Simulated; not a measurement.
# Ta3N4: reference runs

How does Ta3N4 come out in PBE? The cell is run as given.

All numbers are computed with an electronic-structure code; they aren't measurements. Logs are shortened: lines on timing, memory, paths and dates and some standing lists are left out, and cuts for length are marked.

## (1) The cell of the first run

The cell holds a slab with vacuum, 7 atoms: a = 2.938 Å, b = 2.938 Å, c = 23.649 Å, α = 90.00°, β = 90.00°, γ = 120.00°.

## (2) Single point, PBE (the (0 0 1) slab of TaN, cut from the database cell, not relaxed)

File input.yaml:

```yaml
crystal:
  lattice:
    - [2.9379988584, 0.0, 0.0]
    - [-1.4689994292, 2.5443816477, 0.0]
    - [0.0, 0.0, 23.649]
  atoms:
    - { symbol: "N", position: [0.0, 0.0, 0.3171381454] }
    - { symbol: Ta, position: [0.3333333333, 0.6666666666, 0.3780920969] }
    - { symbol: "N", position: [0.0, 0.0, 0.4390460485] }
    - { symbol: Ta, position: [0.3333333333, 0.6666666666, 0.5] }
    - { symbol: "N", position: [0.0, 0.0, 0.5609539515] }
    - { symbol: Ta, position: [0.3333333333, 0.6666666666, 0.6219079031] }
    - { symbol: "N", position: [0.0, 0.0, 0.6828618546] }
hamiltonian:
  xc: pbe
  pseudopotentials: { kind: paw }
kpoints:
  mp_grid: { grid: [10, 10, 1] }
scf:
  occupations: { method: fermi_dirac, width: 0.05 }
output:
  forces: true
  eigenvalues: true
efield:
  axis: 3
  dipole_correction: true
  ramp_width: 0.04
```

Potentials or basis: built-in PAW.

Started as:

```bash
dft run input.yaml --threads 4 --pin off --max-ram 11264MiB --backend cpu --events-out ev --progress --plain --runs-dir out
```

The log of the run:

```text
Warning: RAYON_NUM_THREADS=4 ignored (pool sized by the plan → 4); use --threads N
Engine: dft, aarch64-unknown-linux-gnu
Pseudopotentials: kind: paw
Pseudopotential: N, paw, valence charge 5, recommended cutoff 420 eV (normal), N.paw
Pseudopotential: Ta, paw, valence charge 13, recommended cutoff 420 eV (normal), Ta.paw
Functional definition: PBE
  parameter kappa = 0.804
  parameter beta = 0.06672455060314922
  exchange = pbe_x(kappa = kappa, mu = beta*pi^2/3)
  correlation = pbe_c(beta = beta)
Crystal: 7 atoms, lattice volume = 176.786 Å³
Basis set: ecut = 420 eV, 3391 PW (Γ), exchange–correlation on 40×40×320 points (8 copies of the dense FFT grid, shifted against one another)
Bands: 37, of which v1, the nominal top of the filled ones, is band 30 counted from 1 (29 counted from 0)
Symmetry: 6 space group operations
k-points: 14 of 100 (time reversal used)
Non-local potential: N, projectors of the file, l = 0: 2, l = 1: 2, l = 2: 1
Non-local potential: Ta, projectors of the file, l = 0: 3, l = 1: 2, l = 2: 2, l = 3: 1
PAW form: soft (Blöchl's): semilocal exchange-correlation on the pseudo side does not see the compensation charge
PAW one-centre angular grid: N, 110 points (default); XC on 64 Gauss nodes
PAW one-centre angular grid: Ta, 590 points (default); XC on 64 Gauss nodes
Initial density: superposition of atomic densities (neutral atoms: chi_scale 0, normalization atom), corrected by the library's trained network
Initial wavefunctions: pseudopotential atomic-orbital guess
Functional: x = pbe(κ = 0.804, μ = 0.2195149727645171), c = pbe(β = 0.06672455060314922)
SCF iter   1: F=—  HF=-31335.029442 eV  |F-HF|=—  |Δ(HF+E_count)|=         —  Δρ=1.26e-2  dr2=3.24e-1  ethr=1.77e-3  p=0.000 e·Å  D=7.25e-14 V/Å  ΔV_dip=-0.00 eV  dr2_dipole=2.24e-5  V_vac-E_F(+/−)=7.83/7.84 eV  ⟨swp⟩=8.6  Hψ=2689  notcnv=0  defer=6
efield: sawtooth ramp at fractional position 0.9800 (placed from the atoms, in the widest stretch of the axis that holds none; the zero of the levels goes with the place), width 0.0400; the density the first Hamiltonian is built on has a dipole p = 0.000 e·Å; the dipole correction subtracts the counter field D = 7.25e-14 V/Å, which shifts the + side's vacuum level by -0.00 eV against the − side's; the planar-averaged density in the ramp window peaks in size at 1.7e-4 e/Å³
preconditioner: auto → LDOS  [metal: Δε(μ)=0.086 eV  Ē_g=9.025 eV  σ=0.050 eV  W_gap=0.35  n_scr=16 (ndim 8)  ℏωp=16.5 eV  f_vac=0.529  D(μ)=5.01/eV (n_scr^D=16)  β→1.0]
SCF iter   2: F=—  HF=-31335.008483 eV  |F-HF|=—  |Δ(HF+E_count)|=   2.10e-2  Δρ=5.53e-3  dr2=1.20e-1  ethr=5.50e-4  p=0.000 e·Å  D=2.88e-5 V/Å  ΔV_dip=-0.00 eV  dr2_dipole=2.71e-5  V_vac-E_F(+/−)=7.70/7.71 eV  ⟨swp⟩=2.6  Hψ=923  notcnv=0  defer=22
SCF iter   3: F=—  HF=-31334.998140 eV  |F-HF|=—  |Δ(HF+E_count)|=   1.03e-2  Δρ=2.64e-3  dr2=1.56e-2  ethr=2.04e-4  p=0.000 e·Å  D=1.47e-5 V/Å  ΔV_dip=-0.00 eV  dr2_dipole=5.56e-7  V_vac-E_F(+/−)=7.72/7.72 eV  ⟨swp⟩=2.2  Hψ=810  notcnv=0  defer=22
SCF iter   4: F=—  HF=-31334.996382 eV  |F-HF|=—  |Δ(HF+E_count)|=   1.76e-3  Δρ=1.05e-3  dr2=2.20e-3  ethr=2.64e-5  p=0.000 e·Å  D=8.20e-6 V/Å  ΔV_dip=-0.00 eV  dr2_dipole=2.20e-7  V_vac-E_F(+/−)=7.71/7.71 eV  ⟨swp⟩=2.6  Hψ=816  notcnv=0  defer=22
SCF iter   5: F=—  HF=-31334.996170 eV  |F-HF|=—  |Δ(HF+E_count)|=   2.11e-4  Δρ=2.77e-4  dr2=2.63e-4  ethr=3.73e-6  p=0.000 e·Å  D=5.63e-6 V/Å  ΔV_dip=-0.00 eV  dr2_dipole=9.54e-8  V_vac-E_F(+/−)=7.70/7.70 eV  ⟨swp⟩=2.4  Hψ=776  notcnv=0  defer=22
SCF iter   6: F=—  HF=-31334.996177 eV  |F-HF|=—  |Δ(HF+E_count)|=   6.49e-6  Δρ=1.13e-4  dr2=2.15e-5  ethr=4.45e-7  p=0.000 e·Å  D=1.92e-6 V/Å  ΔV_dip=-0.00 eV  dr2_dipole=2.23e-9  V_vac-E_F(+/−)=7.70/7.70 eV  ⟨swp⟩=1.9  Hψ=675  notcnv=0  defer=22
SCF iter   7: F=—  HF=-31334.996201 eV  |F-HF|=—  |Δ(HF+E_count)|=   2.48e-5  Δρ=5.14e-5  dr2=2.72e-6  ethr=3.64e-8  p=-0.000 e·Å  D=-5.19e-7 V/Å  ΔV_dip=0.00 eV  dr2_dipole=8.31e-11  V_vac-E_F(+/−)=7.69/7.69 eV  ⟨swp⟩=2.7  Hψ=923  notcnv=0  defer=22
SCF iter   8: F=—  HF=-31334.996204 eV  |F-HF|=—  |Δ(HF+E_count)|=   2.61e-6  Δρ=2.33e-5  dr2=3.44e-7  ethr=4.61e-9  p=-0.000 e·Å  D=-3.22e-7 V/Å  ΔV_dip=0.00 eV  dr2_dipole=2.12e-10  V_vac-E_F(+/−)=7.69/7.69 eV  ⟨swp⟩=2.1  Hψ=863  notcnv=0  defer=22
SCF iter   9: F=-31334.996206 eV  HF=-31334.996206 eV  |F-HF|=1.38e-7  |Δ(HF+E_count)|=   1.68e-6  Δρ=6.24e-6  dr2=8.64e-8  ethr=1.69e-10  p=-0.000 e·Å  D=-4.91e-9 V/Å  ΔV_dip=0.00 eV  dr2_dipole=6.21e-13  V_vac-E_F(+/−)=7.69/7.69 eV  ⟨swp⟩=14.9  Hψ=2831  notcnv=0
SCF 1 converged in 9 iterations: F = -31334.996206 eV  dr2 = 8.64e-8
SCF converged after 9 iterations
Free energy (F): -31334.996206 eV
Harris-Foulkes:  -31334.996206 eV  (|F-HF|=1.38e-7)
Internal energy: -31334.953782 eV  (E = F + TS)
E sigma→0 (E₀):  -31334.974994 eV
Entropy (-TS):   -0.042424 eV (-6.061 meV/atom)
Fermi energy:    2.889012 eV
Dipole field:    D = -0.000001 V/Å  (p = -0.000001 e·Å, saw-weighted, corrected)
Work function:   Φ+ = 7.6928 eV   Φ− = 7.6927 eV
Levels:          The Fermi level and band energies are counted from a zero that moves with the ramp; work functions are not
--- Per-component energies (eV) ---
  E_band       = -1062.730622
  E_kinetic    = 1610.473912
  E_local      = -62302.265195  (includes V_loc(G=0)·N_el)
  E_nonlocal   = 226.763695
  E_hartree    = 30365.917715
  E_xc         = -894.179327
  E_vxc        = -915.586368  (∫ρ·V_xc dr)
  E_paw        = -25697.274992  (= ΣΔE_a)
  E_vpaw       = -413.909604  (= ΣTr[D̂ρ^β])
  E_aug_tail   = 0.000695  (compensation charges beyond the density's cutoff)
  E_efield     = 0.000000  (sawtooth field / dipole correction)
  E_vefield    = 0.000000  (∫n·V_field dr)
  E_ewald      = 25355.609714
  E_smearing   = -0.042424  (= −TS)
  E_closure    = 0.000000  (closes the sum)
  Σ components = -31334.996206   (vs F -31334.996206, Δ=0.00e0)
--- Forces (eV/Å), atoms counted from 1 ---
  atom   1  N     -0.00000000    -0.00000000     6.00398522
  atom   2  Ta     0.00000000    -0.00000000    -7.20409432
  atom   3  N      0.00000000    -0.00000000     1.10480887
  atom   4  Ta     0.00000000    -0.00000000     0.00000609
  atom   5  N      0.00000000    -0.00000000    -1.10480944
  atom   6  Ta    -0.00000000    -0.00000000     7.20408967
  atom   7  N      0.00000000    -0.00000000    -6.00398819
  max |Σ_I F_I| component: 2.10e-6 eV/Å
--- Band table (eV; the first three rows and the last of 14) ---
  k-point 0: bands = ["-65.1886", "-64.9475", "-64.9461", "-32.1825", "-31.5938", "-31.3961", "-31.2855", "-31.2855", "-31.0539", "-31.0539", "-31.0502", "-31.0502", "-14.0441", "-12.8799", "-10.3491", "-10.1466", "-5.0719", "-3.0285", "-1.2158", "-1.1207", "-1.1207", "-0.6837", "-0.6837", "1.3539", "1.7992", "1.7992", "1.8064", "1.8064", "2.4541", "3.9064", "3.9064", "4.0842", "5.3530", "5.4787", "5.4787", "6.1285", "6.8989"]
  k-point 1: bands = ["-65.1815", "-64.9403", "-64.9389", "-32.1599", "-31.5762", "-31.3865", "-31.3808", "-31.3076", "-31.1543", "-31.1498", "-31.0758", "-31.0719", "-13.8700", "-12.7985", "-10.2591", "-10.1122", "-4.8529", "-2.8809", "-1.6471", "-1.0394", "-1.0250", "-0.9574", "-0.7890", "1.1088", "1.3368", "1.4450", "1.8362", "1.8788", "2.1722", "3.7030", "3.9580", "4.0336", "5.4566", "5.7222", "5.8179", "6.6857", "6.8330"]
  k-point 2: bands = ["-65.1626", "-64.9215", "-64.9202", "-32.1005", "-31.6539", "-31.5198", "-31.4104", "-31.4032", "-31.3650", "-31.3399", "-31.1325", "-31.1281", "-13.4186", "-12.6251", "-10.0373", "-9.9909", "-4.3420", "-2.7328", "-2.7019", "-1.7136", "-1.1170", "-0.8441", "-0.3449", "0.5379", "0.5914", "0.9697", "1.5630", "1.9862", "1.9959", "3.3784", "3.5032", "4.6815", "5.5707", "5.8898", "6.1431", "6.9577", "7.0341"]
  k-point 13: bands = ["-65.1047", "-64.8638", "-64.8626", "-32.0807", "-31.9136", "-31.8713", "-31.8332", "-31.8200", "-31.6319", "-31.6226", "-31.3693", "-31.2145", "-12.3223", "-12.0445", "-9.2925", "-9.2915", "-4.4536", "-3.8414", "-3.2017", "-2.9119", "-2.4132", "-1.8937", "-0.2183", "-0.2157", "1.0870", "1.1653", "1.4094", "1.5334", "2.6757", "2.9479", "3.4303", "5.3918", "6.2001", "6.9422", "6.9811", "7.8708", "8.0350"]
```

Run time: 3.1 s. Hardware: 4 threads of Arm Neoverse V1, shared host; peak memory 0.46 GiB.

What came out:

| Item | Value |
| --- | --- |
| Free energy | -31334.9962 eV |
| Largest force | 7.204 eV/Å |
| Band gap on the k mesh | none (metal or under the smearing width) |
| Work function of the upper face | 7.69 eV |
| Work function of the lower face | 7.69 eV |
| Dipole across the slab | 0.000 e·Å |

Forces on the atoms (eV/Å):
```
N    0.000  0.000  6.004
Ta   0.000  0.000 -7.204
N    0.000  0.000  1.105
Ta   0.000  0.000  0.000
N    0.000  0.000 -1.105
Ta   0.000  0.000  7.204
N    0.000  0.000 -6.004
```

The run has no spin-orbit coupling, so splittings on Ta are missing.
